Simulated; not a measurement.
# TlInTe2: the band gap up the ladder of functionals

The task here is to estimate one member of a computed series from the others.

Program: an electronic-structure code. PAW datasets, plane waves. (Simulation; spin polarisation is off.)

**The structure to begin with**

The cell was relaxed beforehand with r2SCAN+rVV10.

Space group I4/mcm (No. 140), tetragonal; a = 8.523 Å, c = 7.222 Å in the conventional setting, 32.79 Å³ an atom. Around Tl lie 2 Tl at 3.61 Å and 8 Te at 3.61 Å; around In lie 4 Te at 2.83 Å; around Te lie 2 In at 2.83 Å and 4 Tl at 3.61 Å.

As a file:

```
Tl In Te
1.0
    -4.26140    4.26140    3.61110
     4.26140   -4.26140    3.61110
     4.26140    4.26140   -3.61110
Tl In Te
2 2 4
Direct
  0.25000 0.25000 0.00000
  0.75000 0.75000 0.00000
  0.75000 0.25000 0.50000
  0.25000 0.75000 0.50000
  0.68031 0.18031 0.86062
  0.18031 0.31969 0.50000
  0.31969 0.81969 0.13938
  0.81969 0.68031 0.50000
```

The first run:

input.yaml reads:

```yaml
crystal:
  lattice:
    - [-4.261402175, 4.261402175, 3.6111041408]
    - [4.261402175, -4.261402175, 3.6111041408]
    - [4.261402175, 4.261402175, -3.6111041408]
  atoms:
    - { symbol: Tl, position: [0.25, 0.25, 0.0] }
    - { symbol: Tl, position: [0.75, 0.75, 0.0] }
    - { symbol: In, position: [0.75, 0.25, 0.5] }
    - { symbol: In, position: [0.25, 0.75, 0.5] }
    - { symbol: Te, position: [0.6803123484, 0.1803123484, 0.8606246968] }
    - { symbol: Te, position: [0.1803123484, 0.3196876516, 0.5] }
    - { symbol: Te, position: [0.3196876516, 0.8196876516, 0.1393753032] }
    - { symbol: Te, position: [0.8196876516, 0.6803123484, 0.5] }
kpoints:
  mp_grid: { grid: [6, 6, 6] }
  band_path:
    path:
      - [[0.0, 0.0, 0.0], [-6.859963465475e-18, 6.859963465475e-18, 0.5], [-0.5, 0.5, 0.5], [0.0, 0.0, 0.0], [0.4295208883894, 0.4295208883894, -0.4295208883894]]
      - [[-0.4295208883894, 0.5704791116106, 0.4295208883894], [-0.5, 0.5, 0.5]]
      - [[-6.859963465475e-18, 6.859963465475e-18, 0.5], [0.25, 0.25, 0.25], [3.176592494456e-17, 0.5, -3.176592494456e-17], [0.0, 0.0, 0.0]]
    npoints: 10
hamiltonian:
  xc: pbe
scf:
  occupations: { method: fermi_dirac, width: 0.02 }
  n_extra_bands: 6
output:
  forces: true
  stress: true
  eigenvalues: true
```

Run with:

```bash
dft run input.yaml --threads 2 --pin off --max-ram 29491MiB --backend cpu --events-out ev --progress --plain --runs-dir out
```

Steps of the session up to this table: Band structure with PBE; r2SCAN; Single point with HSE06; Single point with PBE+SOC; PBE0.

One table of the session follows, with a row left open; its other results are not shown here.

| level | gap (eV) |
| --- | --- |
| PBE | ? |
| r2SCAN | 0.73 |
| HSE06 | 0.93 |
| PBE+SOC | 0.34 |
| PBE0 | 1.51 |

Q: Estimate the row for PBE from the others.

The run gave: gap (eV): 0.42. In the column «gap (eV)» it lies between PBE+SOC (0.34) and r2SCAN (0.73).

Meshes: PBE 6×6×6, r2SCAN 6×6×6, HSE06 4×4×4, PBE+SOC 6×6×6, PBE0 4×4×4

Against HSE06, PBE is short by 0.51 eV, at 45 % of it, and r2SCAN 78 %. PBE0 lies 0.57 eV above HSE06, which differs from it by screening the long-range exchange.

To keep in mind: Warnings in the runs' records: stress scf threshold loose, stress exchange threshold loose.

Cost: 5 timed runs behind this (inputs of 8 atoms) took 9.2 s to 2.2 min of wall time each (median 26 s), on 2 threads of AMD EPYC 7R13 (Zen 3), plus one NVIDIA H100 GPU for 3 of the runs. Of these: PBE band structure, 21 s on 2 threads; r2SCAN single point, 26 s on 2 threads; HSE06 single point, 2.1 min on one NVIDIA H100 GPU, with 2 threads; PBE0 single point, 2.2 min on one NVIDIA H100 GPU, with 2 threads. Each time covers all that its run computed. The hosts were shared, and the program was a development build.
